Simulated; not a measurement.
# PbI2: response to strain

Aim: deform PbI2 (equal xx and yy strain of +2 %) and compute stress, forces and field gradients with LAPW, PAW and all-electron datasets made for the crystal.

Program: an electronic-structure code. Level of theory: DFT PBEsol, scalar-relativistic. These are calculated values, not measurements.

### 1 The structure to begin with

The structure is trigonal, space group P-3m1 (No. 164). Conventional cell: a = 4.555 Å, b = 4.555 Å, c = 6.977 Å, α = 90.00°, β = 90.00°, γ = 120.00°. Pb (site symmetry -3m) has 6 I at 3.21 Å in its first shell of neighbours. Around I (site symmetry 3m) lie 3 Pb at 3.21 Å.

Coordinates:

```cif
data_structure
_symmetry_space_group_name_H-M 'P-3m1'
_symmetry_Int_Tables_number 164
_cell_length_a 4.5550
_cell_length_b 4.5550
_cell_length_c 6.9770
_cell_angle_alpha 90.000
_cell_angle_beta 90.000
_cell_angle_gamma 120.000
_cell_volume 125.37
loop_
_atom_site_label
_atom_site_type_symbol
_atom_site_symmetry_multiplicity
_atom_site_Wyckoff_symbol
_atom_site_fract_x
_atom_site_fract_y
_atom_site_fract_z
_atom_site_occupancy
Pb1 Pb 1 a 0.00000 0.00000 0.00000 1
I1 I 2 d 0.33333 0.66667 0.26500 1
```

The file gives the conventional cell by its symmetry; the runs use the cell typed in the input.

Atoms are numbered in the order of the input: Pb1, I2, I3.

### 2 After the deformation

Space group P-3m1 before, P-3m1 after.

### 3 All-electron LAPW

The input, input.yaml:

```yaml
crystal:
  lattice:
    - [4.6461018929, 0.0, 0.0]
    - [-2.3230509465, 4.0236422678, 0.0]
    - [0.0, 0.0, 6.977]
  atoms:
    - { symbol: Pb, position: [0.0, 0.0, 0.0] }
    - { symbol: I, position: [0.3333333333, 0.6666666667, 0.265] }
    - { symbol: I, position: [0.6666666667, 0.3333333333, 0.735] }
kpoints:
  mp_grid: { grid: [8, 8, 5] }
  band_path:
    path:
      - [0.0, 0.0, 0.0]
      - [0.5, 0.0, 0.0]
      - [0.3333333333, 0.3333333333, 0.0]
      - [0.0, 0.0, 0.0]
      - [0.0, 0.0, 0.5]
      - [0.5, 0.0, 0.5]
      - [0.3333333333, 0.3333333333, 0.5]
      - [0.0, 0.0, 0.5]
      - [0.5, 0.0, 0.5]
    npoints: 5
scf:
  occupations: { method: fermi_dirac, width: 0.02 }
hamiltonian:
  xc: pbesol
  pseudopotentials: { kind: all_electron, lapw: { basis_error: 0.001 } }
output:
  forces: true
  stress: true
  eigenvalues: true
```

On the command line:

```bash
$ dft run input.yaml --threads 1 --pin off --max-ram 4096MiB --backend cpu --events-out ev --progress --plain --runs-dir out
```

Standard output, cut to the lines that bear on the results:

```text
LAPW: plane waves up to 6.712 Å⁻¹, error target 1.0e-3 eV per atom; small_component_spin mean_spin; I in spheres of 1.579 Å, 25 of its electrons in bands, Dirac shells []; Pb in spheres of 1.679 Å, 36 of its electrons in bands, Dirac shells []
[...]
Pseudopotentials: kind: all_electron
Pseudopotential: Pb, LAPW, valence charge 36, Koelling and Harmon's equation, gaussian nucleus
Pseudopotential: I, LAPW, valence charge 25, Koelling and Harmon's equation, gaussian nucleus
Functional definition: PBEsol
[...]
Crystal: 3 atoms, lattice volume = 130.430 Å³
Basis set: ecut = 171.66578356130412 eV, 651 PW (Γ), exchange–correlation at level 2
Bands: 52, of which v1, the nominal top of the filled ones, is band 43 counted from 1 (42 counted from 0)
Symmetry: 12 space group operations
Space group: P-3m1 (ITA 164), of the structure as read, at distance tolerance 5.1e-5 Å
k-points: 40 of 320
[...]
SCF iter   1: F=—  HF=-955039.753591 eV  |F-HF|=—  |Δ(HF+E_count)|=         —  Δρ=1.22e-2  dr2=6.33e-1  ethr=7.36e-4  ⟨swp⟩=2.7  Hψ=12847  notcnv=0
[...]
SCF iter   8: F=-955039.561406 eV  HF=-955039.561406 eV  |F-HF|=1.67e-7  |Δ(HF+E_count)|=   2.00e-6  Δρ=5.79e-6  dr2=9.08e-8  ethr=7.70e-10  ⟨swp⟩=3.0  Hψ=6401  notcnv=0
[...]
NSCF: frozen V_eff on 41 k-points
SCF converged after 8 iterations
Free energy (F): -955039.561406 eV
[...]
E sigma→0 (E₀):  -955039.561406 eV
Fermi energy:    7.636499 eV
[...]
--- Forces (eV/Å), atoms counted from 1 ---
  atom   1  Pb    -0.00000000     0.00000000     0.00000000
  atom   2  I     -0.00000000     0.00000000    -0.15744949
  atom   3  I      0.00000000    -0.00000000     0.15744949
[...]
--- Stress (GPa, compression-positive) ---
       -1.057331       0.000000      -0.000000
        0.000000      -1.057331       0.000000
       -0.000000       0.000000      -0.688629
  P = ⅓ Tr σ = -0.9344 GPa (-9.344 kbar)
--- Band table (eV; the first three rows and the last of 40) ---
[...]
```

Wall time 47 s (1 thread of Arm Neoverse V1, shared host); peak memory 0.44 GiB.

Read from it: pressure -0.93 GPa; gap 2.13 eV, direct at A; largest force 0.157 eV/Å.

### 4 PAW with frozen cores

The input, input.yaml:

```yaml
crystal:
  lattice:
    - [4.6461018929, 0.0, 0.0]
    - [-2.3230509465, 4.0236422678, 0.0]
    - [0.0, 0.0, 6.977]
  atoms:
    - { symbol: Pb, position: [0.0, 0.0, 0.0] }
    - { symbol: I, position: [0.3333333333, 0.6666666667, 0.265] }
    - { symbol: I, position: [0.6666666667, 0.3333333333, 0.735] }
kpoints:
  mp_grid: { grid: [8, 8, 5] }
scf:
  occupations: { method: fermi_dirac, width: 0.02 }
hamiltonian:
  xc: pbesol
  pseudopotentials: { kind: paw }
output:
  forces: true
  stress: true
  eigenvalues: true
  efg: { contact_densities: true }
```

On the command line:

```bash
$ dft run input.yaml --threads 1 --pin off --max-ram 4096MiB --backend cpu --events-out ev --progress --plain --runs-dir out
```

Standard output, cut to the lines that bear on the results:

```text
I, Pb: output.efg is read without spin–orbit coupling, which moves field gradients at and beside such atoms by some per cent and up to a factor of two; PAW files take it under magnetization.noncollinear and magnetization.spin_orbit
[...]
Pseudopotentials: kind: paw
Pseudopotential: Pb, paw, valence charge 14, recommended cutoff 420 eV (normal)
Pseudopotential: I, paw, valence charge 17, recommended cutoff 420 eV (normal)
Functional definition: PBEsol
[...]
Crystal: 3 atoms, lattice volume = 130.430 Å³
Basis set: ecut = 420 eV, 2537 PW (Γ), exchange–correlation on 64×64×96 points (8 copies of the dense FFT grid, shifted against one another)
Bands: 29, of which v1, the nominal top of the filled ones, is band 24 counted from 1 (23 counted from 0)
Symmetry: 12 space group operations
Space group: P-3m1 (ITA 164), of the structure as read, at distance tolerance 5.1e-5 Å
k-points: 40 of 320
[...]
  atom   1  Pb     0.00000000    -0.00000000     0.00000000
  atom   2  I     -0.00000000    -0.00000000    -0.15825560
  atom   3  I      0.00000000     0.00000000     0.15825560
[...]
--- Stress (GPa, compression-positive) ---
       -1.065192       0.000000      -0.000000
        0.000000      -1.065192       0.000000
       -0.000000       0.000000      -0.696519
  P = ⅓ Tr σ = -0.9423 GPa (-9.423 kbar)
--- PAW observables at the nuclei: V_zz in 10²¹ V/m², potentials from the cell's mean, atoms counted from 1 ---
  atom   1  Pb V_zz =    +2.243644   η = 0.0000   by run symmetry: allowed
            electrostatic potential = -17473.994371 V   contact ρ = 16512023.708392 e/Å³
  atom   2  I  V_zz =    -0.669512   η = 0.0000   by run symmetry: allowed
            electrostatic potential = -8886.936277 V   contact ρ = 1601688.550972 e/Å³
  atom   3  I  V_zz =    -0.669512   η = 0.0000   by run symmetry: allowed
            electrostatic potential = -8886.936277 V   contact ρ = 1601688.550972 e/Å³
--- Band table (eV; the first three rows and the last of 40) ---
[...]
```

Wall time 11 s (1 thread of Arm Neoverse V1, shared host); peak memory 0.49 GiB.

Result: pressure -0.94 GPa; gap on the k mesh 2.19 eV; largest force 0.158 eV/Å; Vzz Pb1 2.24 (η = 0.00), I2 -0.67 (η = 0.00) (10²¹ V/m²).

### 5 Datasets made for this crystal

input.yaml: that of step 4 with these lines changed.

```diff
@@ -15,3 +15,3 @@
   xc: pbesol
-  pseudopotentials: { kind: paw }
+  pseudopotentials: { kind: all_electron, datasets: crystal }
 output:
```

On the command line:

```bash
$ dft run input.yaml --threads 1 --pin off --max-ram 4096MiB --backend cpu --events-out ev --progress --plain --runs-dir out
```

Standard output:

```text
hamiltonian.pseudopotentials.datasets: crystal makes datasets for this crystal and solves the spheres of its atoms anew in each pass: cutoff 240.0 eV, the density's 960.0 eV; for an error of 0.50 meV an atom under PBE, 1.5 meV for the cell; an energy difference from a run of another recipe may be off by several times the error for the cell, under r2SCAN by more, where some 0.1 meV an atom stays at smaller errors; I in spheres of 1.376 Å, 7 of its electrons in bands, 10 on its site; Pb in spheres of 1.376 Å, 14 of its electrons in bands; only band paths and densities of states list, in semicore columns, the levels of the semicore shells that are solved separately: 4d of I
I, Pb: output.efg is read without spin–orbit coupling, which moves field gradients at and beside such atoms by some per cent and up to a factor of two; PAW files take it under magnetization.noncollinear and magnetization.spin_orbit
Engine: dft
Pseudopotentials: kind: all_electron
Pseudopotential: Pb, paw, valence charge 14, recommended cutoff 240 eV (normal), Koelling and Harmon's equation, gaussian nucleus
Pseudopotential: I, paw, valence charge 17, recommended cutoff 240 eV (normal), Koelling and Harmon's equation, gaussian nucleus
Functional definition: PBEsol
  exchange = pbesol_x
  correlation = pbesol_c
Crystal: 3 atoms, lattice volume = 130.430 Å³
Basis set: ecut = 240 eV, 1103 PW (Γ), exchange–correlation on 48×48×72 points (8 copies of the dense FFT grid, shifted against one another)
Bands: 18, of which v1, the nominal top of the filled ones, is band 14 counted from 1 (13 counted from 0)
Symmetry: 12 space group operations
Space group: P-3m1 (ITA 164), of the structure as read, at distance tolerance 5.1e-5 Å
k-points: 40 of 320
Non-local potential: Pb, projectors of the file, l = 0: 1, l = 1: 1, l = 2: 2
Non-local potential: I, projectors of the file, l = 0: 1, l = 1: 1
PAW form: soft (Blöchl's): semilocal exchange-correlation on the pseudo side does not see the compensation charge
PAW one-centre angular grid: Pb, 590 points (default); XC on its mesh's 1809 points in the sphere
PAW one-centre angular grid: I, 110 points (default); XC on its mesh's 1859 points in the sphere
Initial density: superposition of atomic densities (neutral atoms: chi_scale 0, normalization atom)
Initial wavefunctions: pseudopotential atomic-orbital guess
Functional: x = pbesol(κ = 0.804, μ = 0.12345679012345678), c = pbesol(β = 0.046)
iter 1 solved again at ethr=2.71e-3 eV; its pass at ethr=1.00e-1 eV (dr2=7.59e-1 eV) is discarded
SCF iter   1: F=—  HF=-955039.769831 eV  |F-HF|=—  |Δ(HF+E_count)|=         —  Δρ=1.36e-2  dr2=7.33e-1  ethr=2.71e-3  ⟨swp⟩=5.8  Hψ=4128  notcnv=0
preconditioner: auto → Resta (q_TF=auto, 2.111 Å⁻¹)  ε∞=2.9  [insulator: Δε(μ)=2.530 eV  Ē_g=12.512 eV  σ=0.020 eV  W_gap=1.00  n_scr=22 (ndim 8)  ℏωp=17.2 eV  f_vac=0.025  D(μ)=0.00/eV (n_scr^D=0)  ε∞_Penn≈2.9]
SCF iter   2: F=—  HF=-955039.577794 eV  |F-HF|=—  |Δ(HF+E_count)|=   1.92e-1  Δρ=6.23e-3  dr2=7.94e-2  ethr=2.62e-3  ⟨swp⟩=3.1  Hψ=1655  notcnv=0  defer=1
iter 3 solved again at ethr=2.75e-5 eV; its pass at ethr=2.84e-4 eV (dr2=7.71e-3 eV) is discarded
SCF iter   3: F=—  HF=-955039.562199 eV  |F-HF|=—  |Δ(HF+E_count)|=   1.56e-2  Δρ=2.52e-3  dr2=7.72e-3  ethr=2.75e-5  ⟨swp⟩=2.5  Hψ=3335  notcnv=0  defer=8
SCF iter   4: F=—  HF=-955039.561833 eV  |F-HF|=—  |Δ(HF+E_count)|=   3.66e-4  Δρ=1.19e-3  dr2=1.63e-3  ethr=2.75e-5  ⟨swp⟩=2.1  Hψ=1441  notcnv=0  defer=3
SCF iter   5: F=—  HF=-955039.562294 eV  |F-HF|=—  |Δ(HF+E_count)|=   4.61e-4  Δρ=1.39e-4  dr2=3.21e-5  ethr=5.82e-6  ⟨swp⟩=3.1  Hψ=2023  notcnv=0  defer=2
SCF iter   6: F=—  HF=-955039.562319 eV  |F-HF|=—  |Δ(HF+E_count)|=   2.46e-5  Δρ=6.89e-5  dr2=9.96e-6  ethr=1.15e-7  ⟨swp⟩=3.0  Hψ=1847  notcnv=0
SCF iter   7: F=—  HF=-955039.562318 eV  |F-HF|=—  |Δ(HF+E_count)|=   2.63e-7  Δρ=3.13e-5  dr2=2.20e-6  ethr=3.56e-8  ⟨swp⟩=3.0  Hψ=1626  notcnv=0  defer=1
SCF iter   8: F=—  HF=-955039.562318 eV  |F-HF|=—  |Δ(HF+E_count)|=   5.42e-7  Δρ=7.68e-6  dr2=1.60e-7  ethr=7.85e-9  ⟨swp⟩=3.0  Hψ=1439  notcnv=0
SCF iter   9: F=-955039.562318 eV  HF=-955039.562318 eV  |F-HF|=1.79e-8  |Δ(HF+E_count)|=   2.24e-7  Δρ=2.52e-6  dr2=1.43e-8  ethr=5.70e-10  ⟨swp⟩=3.0  Hψ=1550  notcnv=0
SCF 1 converged in 9 iterations: F = -955039.562318 eV  dr2 = 1.43e-8
  Residual-converged pass: ⟨swp⟩=3.0  Hψ=1635  notcnv=0  max |occ|·‖R‖ = 6.4e-6 eV (tolerance 6.5e-6 eV)  dr2=1.40e-8  dr2_onsite=5.41e-9  max |Δocc| = 0.0e0
SCF converged after 9 iterations
Free energy (F): -955039.562318 eV
Harris-Foulkes:  -955039.562318 eV  (|F-HF|=1.79e-8)
Internal energy: -955039.562318 eV  (E = F + TS)
E sigma→0 (E₀):  -955039.562318 eV
Past the cutoff: the bands carry plane waves up to 1.75 times it, of which those up to 1.5 times it add -0.000249 eV an atom, each by itself; the spheres take 0.000428 eV an atom off the energy for waves past 1.75 times it
By the cutoff:   a pressure is off by up to 0.006 GPa (1.2 times the spheres' own share and the shells' term, over an atom's volume, and 0.004 GPa: a bound that held against runs at twice the plane waves)
Past the cutoffs: a stress includes 0.0010 GPa for waves and charges beyond them, in addition to the slope of what the spheres take
In the spheres:  the bands' charges fall short by 1.1e-6 e at most (sound up to 1e-3), those of shells solved beside the bands by 1.8e-7 e (sound up to 5e-4)
Fermi energy:    7.636654 eV
--- Per-component energies (eV) ---
  The terms above E_closure are by the made datasets' own strengths, without shells solved beside the bands.
--- Forces (eV/Å), atoms counted from 1 ---
  atom   1  Pb    -0.00000000    -0.00000000     0.00000000
  atom   2  I     -0.00000000    -0.00000000    -0.15721849
  atom   3  I      0.00000000     0.00000000     0.15721849
  max |Σ_I F_I| component: 2.78e-17 eV/Å
--- Stress (GPa, compression-positive) ---
       -1.059649       0.000000      -0.000000
        0.000000      -1.059649       0.000000
       -0.000000       0.000000      -0.691014
  P = ⅓ Tr σ = -0.9368 GPa (-9.368 kbar)
  It holds what live shells' own plane waves past their cutoff add
--- PAW observables at the nuclei: V_zz in 10²¹ V/m², potentials from the cell's mean, atoms counted from 1 ---
  atom   1  Pb V_zz =    +2.329972   η = 0.0000   by run symmetry: allowed
            electrostatic potential = -17470.839183 V   contact ρ = 16500548.645278 e/Å³
  atom   2  I  V_zz =    -0.663254   η = 0.0000   by run symmetry: allowed
            electrostatic potential = -8884.927923 V   contact ρ = 1601482.682568 e/Å³
  atom   3  I  V_zz =    -0.663254   η = 0.0000   by run symmetry: allowed
            electrostatic potential = -8884.927923 V   contact ρ = 1601482.682568 e/Å³
--- Band table (eV; the first three rows and the last of 40) ---
  k-point 0: bands = ["-9.4385", "-9.4385", "-9.4287", "-9.4197", "-9.4197", "-5.4260", "-4.7364", "-0.2392", "5.4551", "5.6496", "5.6496", "5.7264", "5.7264", "6.0333", "8.9612", "9.8791"]
  k-point 1: bands = ["-9.4385", "-9.4385", "-9.4287", "-9.4197", "-9.4197", "-5.3829", "-4.7984", "-0.1855", "5.2042", "5.5776", "5.5776", "5.8137", "5.8137", "6.2754", "8.8710", "9.8124"]
  k-point 2: bands = ["-9.4385", "-9.4385", "-9.4286", "-9.4197", "-9.4197", "-5.2858", "-4.9254", "-0.0971", "4.9359", "5.5218", "5.5218", "5.8946", "5.8946", "6.5353", "8.7255", "9.7087"]
  k-point 39: bands = ["-9.4619", "-9.4482", "-9.4203", "-9.4161", "-9.4132", "-4.7212", "-4.6813", "-0.7845", "3.7132", "3.9263", "4.3003", "5.7911", "5.9383", "6.4474", "9.9706", "10.1510"]
```

Run time: 12 s. Hardware: 1 thread of Arm Neoverse V1, shared host; peak memory 0.6 GiB.

This run gives: pressure -0.94 GPa; gap on the k mesh 2.19 eV; largest force 0.157 eV/Å; Vzz Pb1 2.33 (η = 0.00), I2 -0.66 (η = 0.00) (10²¹ V/m²).

### 6 Stress and forces compared

Stress (GPa, compression positive):

| method | xx | yy | zz | yz | xz | xy |
| --- | --- | --- | --- | --- | --- | --- |
| LAPW | -1.06 | -1.06 | -0.69 | 0.00 | 0.00 | 0.00 |
| PAW | -1.07 | -1.07 | -0.70 | 0.00 | 0.00 | 0.00 |
| crystal datasets | -1.06 | -1.06 | -0.69 | 0.00 | 0.00 | 0.00 |

Forces (eV/Å):

| atom | LAPW x | LAPW y | LAPW z | PAW x | PAW y | PAW z | crystal datasets x | crystal datasets y | crystal datasets z |
| --- | --- | --- | --- | --- | --- | --- | --- | --- | --- |
| Pb1 | 0.000 | 0.000 | 0.000 | 0.000 | 0.000 | 0.000 | 0.000 | 0.000 | 0.000 |
| I2 | 0.000 | 0.000 | -0.157 | 0.000 | 0.000 | -0.158 | 0.000 | 0.000 | -0.157 |
| I3 | 0.000 | 0.000 | 0.157 | 0.000 | 0.000 | 0.158 | 0.000 | 0.000 | 0.157 |

```
          method  pressure (GPa)  gap on the k mesh (eV)  largest force (eV/Å)  Vzz Pb1 (10²¹ V/m²)  Vzz I2 (10²¹ V/m²)  SCF cycles, by the record's count
            LAPW           -0.93                    2.19                 0.157                    –                   –                                  8
             PAW           -0.94                    2.19                 0.158                 2.24               -0.67                                  6
crystal datasets           -0.94                    2.19                 0.157                 2.33               -0.66                                  9
```

### 7 Summary of results

```
                                 quantity                                              value
                                 pressure  LAPW -0.93, PAW -0.94, crystal datasets -0.94 GPa
largest shear or deviatoric stress (LAPW)                                           0.25 GPa
```

The largest part of the stress beyond the pressure is 0.25 GPa in size, in the zz component; the atoms are carried along and not relaxed. No run of the undeformed cell stands beside it, so pressure and stress hold what the given cell had before the change, as far as its symmetry allows. PAW: stress within 0.01 GPa of LAPW, forces within 1 meV/Å. Crystal datasets: stress within 0.01 GPa of LAPW, forces within 1 meV/Å. Spin-orbit coupling is left out, though the cell holds Pb; in elements this heavy it can shift bands and gaps by tenths of an eV.

These are semilocal Kohn-Sham gaps, which aren't the measured quantity. Such gaps usually fall short of the measured ones; spin-orbit coupling, left out here, narrows gaps with I, Pb, so the two errors partly cancel.
